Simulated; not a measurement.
A plane-wave DFT run (scalar-relativistic PAW potentials unless the input names others): input and command.

```yaml
crystal:
  lattice:
    - [0.0, 2.4377517368, 2.4377517368]
    - [2.4377517368, 0.0, 2.4377517368]
    - [2.4377517368, 2.4377517368, 0.0]
  atoms:
    - { symbol: H, position: [0.0, 0.0, 0.0] }
    - { symbol: Br, position: [0.5, 0.5, 0.5] }
basis:
  ecutwfc: 420
kpoints:
  mp_grid: { grid: [16, 15, 17] }
hamiltonian:
  xc: pbe
scf:
  occupations: { method: gaussian, width: 0.1 }
  max_iter: 50
output:
  forces: true
  eigenvalues: true
  stress: true
```

```bash
dft run input.yaml --threads 1 --pin off --max-ram 2560MiB --backend cpu --events-out ev --progress --plain --runs-dir out
```

Abridged log:
```
Warning: crystal.symmetry: narrowed to the stabiliser of the k-point mesh — unitary ops 48 → 2; excluded 46 operations that carry a point of the 16×15×17 mesh (shift [0, 0, 0]) off the mesh (the run samples exactly the mesh kpoints.mp_grid names, as under crystal.symmetry.detect: false, and its converged state has the mesh's symmetry, not the crystal's; ε∞, the Born charges and the force constants of a linear response (`dielectric:` by the response, `phonons.method: dfpt`) are averaged over those of the crystal's operations that the state keeps within a tolerance, where `mesh_tensors`, `unaver ...
Basis set: ecut = 420 eV, 537 PW (Γ), exchange–correlation on 48×48×48 points (8 copies of the dense FFT grid, shifted against one another)
Bands: 8, of which v1, the nominal top of the filled ones, is band 4 counted from 1 (3 counted from 0)
Symmetry: 2 space group operations
k-points: 2041 of 4080
SCF iter   1: F=—  HF=-2797.291895 eV  |F-HF|=—  |Δ(HF+E_count)|=         —  Δρ=1.68e-3  dr2=1.09e-3  ethr=1.77e-3  ⟨swp⟩=7.7  Hψ=138044  notcnv=0
SCF iter   2: F=—  HF=-2797.292983 eV  |F-HF|=—  |Δ(HF+E_count)|=   1.09e-3  Δρ=6.68e-4  dr2=1.29e-4  ethr=1.37e-5  ⟨swp⟩=2.4  Hψ=39106  notcnv=0
SCF iter   3: F=—  HF=-2797.293359 eV  |F-HF|=—  |Δ(HF+E_count)|=   3.76e-4  Δρ=2.03e-4  dr2=1.12e-5  ethr=1.61e-6  ⟨swp⟩=2.1  Hψ=22251  notcnv=0
SCF iter   4: F=—  HF=-2797.293371 eV  |F-HF|=—  |Δ(HF+E_count)|=   1.23e-5  Δρ=3.12e-5  dr2=1.56e-7  ethr=1.41e-7  ⟨swp⟩=2.0  Hψ=23567  notcnv=0
SCF iter   5: F=-2797.293371 eV  HF=-2797.293371 eV  |F-HF|=2.52e-10  |Δ(HF+E_count)|=   4.93e-7  Δρ=2.28e-6  dr2=1.18e-9  ethr=1.95e-9  ⟨swp⟩=2.6  Hψ=23144  notcnv=0
SCF iter   6: F=-2797.293371 eV  HF=-2797.293371 eV  |F-HF|=2.23e-11  |Δ(HF+E_count)|=  2.66e-10  Δρ=5.71e-7  dr2=7.29e-11  ethr=1.47e-11  ⟨swp⟩=2.5  Hψ=68531  notcnv=0
SCF 1 converged in 6 iterations: F = -2797.293371 eV  dr2 = 7.29e-11
SCF converged after 6 iterations
Free energy (F): -2797.293371 eV
Harris-Foulkes:  -2797.293371 eV  (|F-HF|=2.23e-11)
Internal energy: -2797.288575 eV  (E = F + TS)
E sigma→0 (E₀):  -2797.290973 eV
Entropy (-TS):   -0.004796 eV (-2.398 meV/atom)
Fermi energy:    4.372776 eV
--- Forces (eV/Å), atoms counted from 1 ---
  atom   1  H      0.00000000     0.00000000     0.00000000
  atom   2  Br     0.00000000     0.00000000     0.00000000
--- Stress (GPa, compression-positive) ---
       -0.026046      -0.004841       0.025974
       -0.004841      -0.062973      -0.010756
        0.025974      -0.010756       0.000835
  P = ⅓ Tr σ = -0.0294 GPa (-0.294 kbar)
```

One setting here is unusual or wrong in general: a mesh that breaks the symmetry (kpoints.mp_grid.grid: [16, 16, 16] → [16, 15, 17]). For this cell it did little harm to the result: the run converged in 6 SCF iterations with an energy at zero smearing 0.51 meV/atom below the reference's, pressure -0.03 GPa, largest force 0.000 eV/Å, no gap on the mesh. The program drops the symmetry operations that the mesh breaks, which leaves more k-points to solve, 2041 here. The stress tensor, though, breaks the crystal's symmetry by up to 0.03 GPa, which comes from the mesh. A reference run on usual settings, whose relaxation ended at this geometry, converged, and the end of its own relaxation has pressure 0.00 GPa, largest force 0.000 eV/Å, no gap on the mesh.

Time: 27 s on 1 thread of Arm Neoverse V1, on a shared host, peak memory 0.75 GiB.